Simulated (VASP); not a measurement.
# TiSi (Amm2) in VASP: further runs

One crystal, TiSi, is run at these levels: PBEsol+U, LDA; tasks: single point.

All numbers are computed with VASP 6.6.1; they aren't measurements. Logs are shortened: lines on timing, memory, paths and dates and some standing lists are left out, and cuts for length are marked.

### Step 1. The structure

The structure is orthorhombic, space group Amm2 (No. 38). The conventional cell has a = 3.799 Å, b = 3.613 Å, c = 4.279 Å, α = 90.00°, β = 90.00°, γ = 90.00°. Ti (site symmetry mm2) has 8 Si at 2.62 to 2.90 Å and 4 Ti at 2.80 Å as nearest neighbours. Si (site symmetry mm2) has 8 Ti at 2.62 to 2.90 Å and 4 Si at 2.80 Å as nearest neighbours.

The cell comes from a database or a generator and needn't be the stable form of this composition.

### Step 2. Single point, PBEsol+U

INCAR

```
SYSTEM = TiSi
  ALGO = Fast
  EDIFF = 1E-6
  ENCUT = 520
  GGA = PS
  ISIF = 2
  ISMEAR = -1
  LASPH = .TRUE.
  LCHARG = .FALSE.
  LDAU = .TRUE.
  LDAUJ = 0 0
  LDAUL = 2 -1
  LDAUPRINT = 1
  LDAUTYPE = 2
  LDAUU = 6 0
  LMAXMIX = 4
  LREAL = .FALSE.
  LWAVE = .FALSE.
  NELM = 100
  PREC = Accurate
  SIGMA = 0.05
```

KPOINTS

```
k-points
0
G
  7 10 10
  0 0 0
```

POSCAR

```
TiSi
1.0
    3.7989490000      0.0000000000      0.0000000000
    0.0000000000      1.8066970000      2.1394810000
    0.0000000000     -1.8066970000      2.1394810000
Ti Si
1 1
Direct
    0.0000000000      0.0448360000      0.0448360000
    0.5000000000      0.5566640000      0.5566640000
```

Potentials or basis: VASP PAW PBE potentials, release 64 (Ti_sv, Si).

On the command line:

```
$ cat potpaw_PBE.64/Ti_sv/POTCAR potpaw_PBE.64/Si/POTCAR > POTCAR
$ mpirun -np 1 vasp_std > vasp.out
```

OUTCAR:

```text
SYSTEM = TiSi
   EDIFF = 1E-6
   ENCUT = 520
   GGA = PS
   ISIF = 2
   ISMEAR = -1
   LASPH = .TRUE.
   LREAL = .FALSE.
   NELM = 100
   PREC = Accurate

 ion  position               nearest neighbor table
   1  0.000  0.045  0.045-   2 2.62   2 2.62   2 2.62   2 2.62   2 2.82   2 2.82   2 2.90   2 2.90

   2  0.500  0.557  0.557-   1 2.62   1 2.62   1 2.62   1 2.62   1 2.82   1 2.82   1 2.90   1 2.90

  LATTYP: Found a base centered orthorhombic cell.
 ALAT       =     3.6133940000
 B/A-ratio  =     1.1841946934
 C/A-ratio  =     1.0513519976

  Lattice vectors:

 A1 = (   0.0000000000,   1.8066970000,  -2.1394810000)
 A2 = (   0.0000000000,   1.8066970000,   2.1394810000)
 A3 = (   3.7989490000,   0.0000000000,   0.0000000000)

Analysis of symmetry for initial positions (statically):
=====================================================================
 Subroutine PRICEL returns:
 Original cell was already a primitive cell.

 Routine SETGRP: Setting up the symmetry group for a
 base centered orthorhombic supercell.

 Subroutine GETGRP returns: Found  4 space group operations
 (whereof  4 operations were pure point group operations)
 out of a pool of  8 trial point group operations.

The static configuration has the point symmetry C_2v.

Analysis of symmetry for dynamics (positions and initial velocities):
=====================================================================
 Subroutine PRICEL returns:
 Original cell was already a primitive cell.

 Routine SETGRP: Setting up the symmetry group for a
 base centered orthorhombic supercell.

 Subroutine GETGRP returns: Found  4 space group operations
 (whereof  4 operations were pure point group operations)
 out of a pool of  8 trial point group operations.

The dynamic configuration has the point symmetry C_2v.

 Subroutine INISYM returns: Found  4 space group operations
 (whereof  4 operations are pure point group operations),
 and found     1 'primitive' translations

----------------------------------------------------------------------------------------

                                     Primitive cell

  volume of cell :      29.3689

  direct lattice vectors                    reciprocal lattice vectors
     3.798949000  0.000000000  0.000000000     0.263230699  0.000000000  0.000000000
     0.000000000  1.806697000  2.139481000     0.000000000  0.276748121  0.233701538
     0.000000000 -1.806697000  2.139481000     0.000000000 -0.276748121  0.233701538

  length of vectors
     3.798949000  2.800273736  2.800273736     0.263230699  0.362223593  0.362223593

  position of ions in fractional coordinates (direct lattice)
     0.000000000  0.044836000  0.044836000
     0.500000000  0.556664000  0.556664000

  ion indices of the primitive-cell ions
   primitive index   ion index
                 1           1
                 2           2

----------------------------------------------------------------------------------------

 KPOINTS: k-points

Automatic generation of k-mesh.
 Grid dimensions read from file:
 generate k-points for:    7   10   10

 Generating k-lattice:

  Cartesian coordinates                     Fractional coordinates (reciprocal lattice)
     0.037604386  0.000000000  0.000000000     0.142857143  0.000000000  0.000000000
     0.000000000  0.027674812  0.023370154     0.000000000  0.100000000  0.000000000
     0.000000000 -0.027674812  0.023370154     0.000000000  0.000000000  0.100000000

  Length of vectors
     0.037604386  0.036222359  0.036222359

  Shift w.r.t. Gamma in fractional coordinates (k-lattice)
     0.000000000  0.000000000  0.000000000

 Subroutine IBZKPT returns following result:
 ===========================================

 Found    124 irreducible k-points:

 Following reciprocal coordinates:
            Coordinates               Weight
  0.000000  0.000000  0.000000      1.000000
  0.142857  0.000000  0.000000      2.000000
  0.285714  0.000000  0.000000      2.000000
  0.428571  0.000000  0.000000      2.000000
  0.000000  0.100000  0.000000      4.000000
  0.142857  0.100000  0.000000      8.000000
[... 16 lines left out ...]
  0.285714  0.500000  0.000000      4.000000
  0.428571  0.500000  0.000000      4.000000
 [... further k-points ...]
   k-points           NKPTS =    124   k-points in BZ     NKDIM =    124   number of bands    NBANDS=     12
   number of dos      NEDOS =    301   number of ions     NIONS =      2
   total plane-waves  NPLWV =  16128
   dimension x,y,z NGX =    28 NGY =   24 NGZ =   24
   dimension x,y,z NGXF=    56 NGYF=   48 NGZF=   48
   ions per type =               1   1
   NGX,Y,Z   is equivalent  to a cutoff of  12.25, 14.25, 14.25 a.u.
   NGXF,Y,Z  is equivalent  to a cutoff of  24.51, 28.50, 28.50 a.u.
 SYSTEM =  TiSi
   PREC   = accura    normal or accurate (medium, high low for compatibility)
   ISTART =      0    job   : 0-new  1-cont  2-samecut
   ICHARG =      2    charge: 1-file 2-atom 10-const
   ISPIN  =      1    spin polarized calculation?
   LNONCOLLINEAR =      F non collinear calculations
   LSORBIT =      F    spin-orbit coupling
   LASPH  =      T    aspherical Exc in radial PAW
   ENCUT  =  520.0 eV  38.22 Ry    6.18 a.u.   7.06  5.21  5.21*2*pi/ulx,y,z
   NELM   =    100;   NELMIN=  2; NELMDL= -5     # of ELM steps
   EDIFF  = 0.1E-05   stopping-criterion for ELM
[... 8 lines left out ...]
   TEBEG  =    0.0;   TEEND  =   0.0 temperature during run
   PSTRESS=    0.0 pullay stress
   NELECT =      16.0000    total number of electrons
   NUPDOWN=      -1.0000    fix difference up-down
   EMIN   =  10.00;   EMAX   =-10.00  energy-range for DOS
   EFERMI =   0.00;   METHOD = LEGACY
   ISMEAR =    -1;   SIGMA  =   0.05  broadening in eV -4-tet -1-fermi 0-gaus
   EFERMI_NEDOS =   21; number of points for ismear=-14 and -15
   IALGO  =     68    algorithm
   IMIX   =      4    mixing-type and parameters
     AMIX     =   0.40;   BMIX     =  1.00
     AMIX_MAG =   1.60;   BMIX_MAG =  1.00
  volume/ion in A,a.u.               =      14.68        99.10
  Fermi-wavevector in a.u.,A,eV,Ry     =   1.337065  2.526686 24.323706  1.787742
  Thomas-Fermi vector in A             =   2.465642
   LORBIT       =      0    0 simple, 1 ext, 2 COOP (PROOUT), +10 PAW based schemes
 LDA+U is selected, type is set to LDAUTYPE =  2
   angular momentum for each species LDAUL =     2   -1
   U (eV)           for each species LDAUU =   6.0  0.0
   J (eV)           for each species LDAUJ =   0.0  0.0
   GGA     = PS    functional components
   LHFCALC =     F    Hartree Fock is set to
   AEXX    =    0.0000 exact exchange contribution
   IVDW    =     0    specifies the selected vdW correction
   LEPSILON=     F    determine dielectric tensor
   LRPA    =     F    only Hartree local field effects (RPA)
 non-spin polarized calculation
 RMM-DIIS sequential band-by-band and
  energy-cutoff  :      520.00
  volume of cell :       29.37
 maximum number of plane-waves:       814
   NGX = 15   NGY = 11   NGZ = 11

atom =   1  type =  1  l = 2

 onsite density matrix

spin component  1

  0.1810  0.0000  0.0000  0.0000  0.0000
  0.0000  0.3800  0.0000  0.0000  0.0000
  0.0000  0.0000  0.1366  0.0000 -0.0426
  0.0000  0.0000  0.0000  0.1080  0.0000
  0.0000  0.0000 -0.0426  0.0000  0.1239

spin component  2

  0.1810  0.0000  0.0000  0.0000  0.0000
  0.0000  0.3800  0.0000  0.0000  0.0000
  0.0000  0.0000  0.1366  0.0000 -0.0426
  0.0000  0.0000  0.0000  0.1080  0.0000
  0.0000  0.0000 -0.0426  0.0000  0.1239

 occupancies and eigenvectors

  o =  0.0872  v =  0.0000  0.0000 -0.6531  0.0000 -0.7573  0.0000  0.0000  0.0000  0.0000  0.0000      0.0000  0.0000  0.0000  0.0000  0.0000  0.0000  0.0000  0.0000  0.0000  0.0000
  o =  0.0872  v =  0.0000  0.0000  0.0000  0.0000  0.0000  0.0000  0.0000 -0.6531  0.0000 -0.7573      0.0000  0.0000  0.0000  0.0000  0.0000  0.0000  0.0000  0.0000  0.0000  0.0000
  o =  0.1080  v =  0.0000  0.0000  0.0000  1.0000  0.0000  0.0000  0.0000  0.0000  0.0000  0.0000      0.0000  0.0000  0.0000  0.0000  0.0000  0.0000  0.0000  0.0000  0.0000  0.0000
  o =  0.1080  v =  0.0000  0.0000  0.0000  0.0000  0.0000  0.0000  0.0000  0.0000  1.0000  0.0000      0.0000  0.0000  0.0000  0.0000  0.0000  0.0000  0.0000  0.0000  0.0000  0.0000
  o =  0.1733  v =  0.0000  0.0000 -0.7573  0.0000  0.6531  0.0000  0.0000  0.0000  0.0000  0.0000      0.0000  0.0000  0.0000  0.0000  0.0000  0.0000  0.0000  0.0000  0.0000  0.0000
  o =  0.1733  v =  0.0000  0.0000  0.0000  0.0000  0.0000  0.0000  0.0000 -0.7573  0.0000  0.6531      0.0000  0.0000  0.0000  0.0000  0.0000  0.0000  0.0000  0.0000  0.0000  0.0000
  o =  0.1810  v =  0.0000  0.0000  0.0000  0.0000  0.0000  1.0000  0.0000  0.0000  0.0000  0.0000      0.0000  0.0000  0.0000  0.0000  0.0000  0.0000  0.0000  0.0000  0.0000  0.0000
  o =  0.1810  v =  1.0000  0.0000  0.0000  0.0000  0.0000  0.0000  0.0000  0.0000  0.0000  0.0000      0.0000  0.0000  0.0000  0.0000  0.0000  0.0000  0.0000  0.0000  0.0000  0.0000
  o =  0.3800  v =  0.0000  1.0000  0.0000  0.0000  0.0000  0.0000  0.0000  0.0000  0.0000  0.0000      0.0000  0.0000  0.0000  0.0000  0.0000  0.0000  0.0000  0.0000  0.0000  0.0000
  o =  0.3800  v =  0.0000  0.0000  0.0000  0.0000  0.0000  0.0000  1.0000  0.0000  0.0000  0.0000      0.0000  0.0000  0.0000  0.0000  0.0000  0.0000  0.0000  0.0000  0.0000  0.0000

 number of electron      16.0000003 magnetization

 Free energy of the ion-electron system (eV)
  ---------------------------------------------------
  ext. energy  EPLUGINS =         0.00000000
  ---------------------------------------------------
  free energy    TOTEN  =       -10.79778636 eV

  energy without entropy =      -10.78904651  energy(sigma->0) =      -10.79341644

 E-fermi :  10.4568     XC(G=0): -11.8417

 val. band max:       10.4126096289   @ k =   0.2857  -0.4000   0.2000
 cond. band min:      10.4627137255   @ k =   0.1429   0.5000   0.5000
 fundamental gap:      0.0501040966
 Fermi energy:        10.4568080972

 k-point     1 :       0.0000    0.0000    0.0000
  band No.  band energies     occupation
      1     -47.5147      2.00000
      2     -24.0877      2.00000
      3     -23.4916      2.00000
      4     -23.4179      2.00000
      5      -1.5367      2.00000
      6       8.1045      2.00000
      7       8.4470      2.00000
      8       8.9151      2.00000
      9      12.5020      0.00000
     10      13.6037      0.00000
     11      15.3087      0.00000
     12      16.1675      0.00000
[... 331 lines left out ...]
 k-point    24 :       0.4286    0.5000    0.0000
  band No.  band energies     occupation
      1     -47.4483      2.00000
      2     -24.0501      2.00000
      3     -23.9648      2.00000
      4     -23.4203      2.00000
      5       2.5216      2.00000
      6       5.2582      2.00000
      7       7.4089      2.00000
      8       8.3901      2.00000
      9      12.1690      0.00000
     10      12.8685      0.00000
     11      13.2465      0.00000
     12      14.2709      0.00000

 [... further k-points ...]
[... 5 lines left out ...]
  --------------------------------------------------------------------------------------
  -------------------------------------------------------------------------------------
  Total        1.3535089      1.4005172      0.8165850      0.0000000      0.0000000      0.0000000
  in kB       73.8387737     76.4032442     44.5476454      0.0000000      0.0000000      0.0000000
  external PRESSURE =      64.9298877 kB  Pullay stress =       0.0000000 kB

 VOLUME and BASIS-vectors are now :
 -----------------------------------------------------------------------------
  energy-cutoff  :      520.00
  volume of cell :       29.37
      direct lattice vectors                 reciprocal lattice vectors
     3.798949000  0.000000000  0.000000000     0.263230699  0.000000000  0.000000000
     0.000000000  1.806697000  2.139481000     0.000000000  0.276748121  0.233701538
     0.000000000 -1.806697000  2.139481000     0.000000000 -0.276748121  0.233701538

 POSITION                                       TOTAL-FORCE (eV/Angst)
 -----------------------------------------------------------------------------------
      0.00000      0.00000      0.19185         0.000000      0.000000      0.063354
      1.89947      0.00000      2.38194         0.000000      0.000000     -0.063354
 -----------------------------------------------------------------------------------
    total drift:                               -0.000000      0.000000     -0.000108

  FREE ENERGIE OF THE ION-ELECTRON SYSTEM (eV)
  ---------------------------------------------------
  free  energy   TOTEN  =       -10.7977863605 eV

  energy  without entropy=      -10.7890465130  energy(sigma->0) =      -10.79341644
```

It took 87 s on 1 thread of Intel Xeon Platinum 8488C (Sapphire Rapids), shared host; peak memory 0.17 GiB.

Results:

* Free energy: -10.7978 eV
* Pressure: 6.5 GPa
* Largest force: 0.063 eV/Å
* Band gap on the k mesh: none (metal or under the smearing width)

Forces on the atoms (eV/Å):
```
Ti   0.000  0.000  0.063
Si   0.000  0.000 -0.063
```

Eigenvalues of the final occupation matrices:
| site | spin | trace | eigenvalues |
| --- | --- | --- | --- |
| site 1 d | 1 | 0.93 | 0.09 0.11 0.17 0.18 0.38 |
| site 1 d | 2 | 0.93 | 0.09 0.11 0.17 0.18 0.38 |

Caveat: the PAW data sets were made with another functional, which shifts forces and pressure a little; U without spin polarisation on a metal has little footing; the U is typed as a test and isn't derived for this compound.

(Part 1 of 2 ends here.)
